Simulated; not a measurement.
CdS:

```
Cd S
1.0
     4.26117    0.00000    0.00000
    -2.13058    3.69028    0.00000
     0.00000    0.00000    5.80417
Cd S
1 1
Direct
  0.00000 0.00000 0.44269
  0.66667 0.33333 0.43431
```

Measurements of this composition are mostly on another form, of space group No. 186.

Program: an electronic-structure code. Alike in all runs: potentials or basis all-electron LAPW, scalar-relativistic; no spin polarisation; cell as given. Hardware: 1 thread of Intel(R) Xeon(R) Processor @ 2.70GHz, with other jobs on the host.

Q: Order these runs on this cell by their wall time, lowest first.
A. task optical spectrum; level r2SCAN+D3(BJ); k mesh 7 × 7 × 5; cutoff (eV) 262; smearing fixed; empty bands summed for spectra up to 10 eV; optics k mesh 10 × 10 × 7; broadening 0.2 eV; basis error allowed 0.001 eV/atom; mesh quality not flagged
B. task single point; level PBE; k mesh 4 × 4 × 3; cutoff (eV) 241; smearing fermi-dirac 0.02 eV; basis error allowed 0.002 eV/atom; mesh quality coarse
C. task single point; level PBE; k mesh 7 × 7 × 5; cutoff (eV) 262; smearing gaussian 0.02 eV; basis error allowed 0.001 eV/atom; mesh quality not flagged

A: B (6.3 s), C (19 s), A (71 s).

Caveats: some runs use coarse meshes; spectra need much finer meshes, so this one isn't converged (some runs); independent-particle spectra lack excitons (some runs); the dispersion damping was fitted for another functional or another form of the correction (some runs).
